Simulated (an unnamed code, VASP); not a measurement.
One calculation of MgSe, two programs

```
Mg Se
1.0
     0.00000    2.93566    2.93566
     2.93566    0.00000    2.93566
     2.93566    2.93566    0.00000
Mg Se
1 1
Direct
  0.00000 0.00000 0.00000
  0.25000 0.25000 0.25000
```

The cell comes from a database or a generator and needn't be the stable form of this composition.

Alike in both runs: functional LDA; k mesh 8 × 8 × 8; occupations gaussian, width 0.02 eV; no spin polarisation.

The unnamed code relaxed the structure, and its values are those at the end. VASP's run is a single point on that final structure, the one shown.

|  | VASP | unnamed code |
| --- | --- | --- |
| version | VASP 6.6.1 | unnamed code |
| potentials or method | VASP PAW LDA potentials, release 64 (Mg, Se) | scalar-relativistic, plane waves, PAW |
| plane-wave cutoff (eV) | 520 | 420 |
| valence electrons in the cell | 8 | 26 |

|  | VASP | unnamed code | unnamed code less VASP |
| --- | --- | --- | --- |
| gap on the k mesh at the Fermi level (eV) | 2.57 | 2.55 | -0.019 |
| least direct gap on the mesh (eV) | 2.57 | 2.55 | -0.019 |
| pressure (GPa) | -0.1 | 0.0 | +0.15 |

The two sets of potentials don't hold the same shells in valence.

How long it took:

- unnamed code: 11 s of wall time on 1 thread of an Arm Neoverse V1, started by `dft run input.yaml --threads 1 --pin off --max-ram 2560MiB --backend cpu --events-out ev --progress --plain --runs-dir out`.

Each run was timed once on a shared host, so it is rough. The unnamed code's time covers its whole relaxation, of 4 steps. The unnamed code was a development build. These times show the scale of the cost.
